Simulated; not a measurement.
## Pressure coefficients of BeCo

Space group Pm-3m (No. 221). a = 2.606 Å, b = 2.606 Å, c = 2.606 Å, α = 90.00°, β = 90.00°, γ = 90.00°
```tsv
atom	site	symmetry	x	y	z
Be	1a	m-3m	0.0000	0.0000	0.0000
Co	1b	m-3m	0.5000	0.5000	0.5000
```

The runs use the primitive cell with vectors (2.606, 0.000, 0.000), (0.000, 2.606, 0.000), (0.000, 0.000, 2.606) Å, to which the k mesh refers.

The geometry is COD entry 9008806, unchecked; take it as a test cell.

The magnetic state is the one reached from the start moments; no search over orders was made, so it needn't be the ground state.

These are results of DFT, PBE, all-electron LAPW, scalar-relativistic, not measurements.

The runs use a Γ-centred 16×16×16 k mesh, Fermi–Dirac smearing of 0.05 eV, basis error target 1 meV/atom, spin-polarised from start moments Co2 2 μB.

The cell is scaled evenly with fractional coordinates held.

| V/V(cell) | P (GPa) | cell moment (μB) |
| --- | --- | --- |
| 0.9405 | 10.02 | 0.363 |
| 0.9700 | 3.09 | 0.384 |
| 1.0000 | -2.95 | 0.402 |
| 1.0300 | -8.10 | 0.419 |

Task: From the rows at 0.9700 and 1.0300, what is the bulk modulus at the cell's volume?

Result: B = −ΔP/Δln V = −[(-8.10) − (3.09)]/0.06002 = 186.4 GPa.

In a magnetic metal the moment, and with it the modulus, depend on the k mesh by some per cent, and the slopes vary along the table.

Task: How does the moment scale with volume?

Result: dln M/dln V = ln(0.419/0.384)/0.06002 = 1.4: expansion raises it.

Task: Predict the row at V/V(cell) = 1.0600. How far is a linear estimate of P off?

Result: P = -12.51 GPa, moment 0.435 μB. The linear estimate P(cell) − B ln(V/V(cell)) = -13.81 GPa misses by 1.30 GPa, since the modulus falls on expansion.

Cost: 5 timed runs behind this (inputs of 2 atoms) took 35 to 43 s of wall time each (median 39 s), on one thread (processor not recorded). The program was a development build.
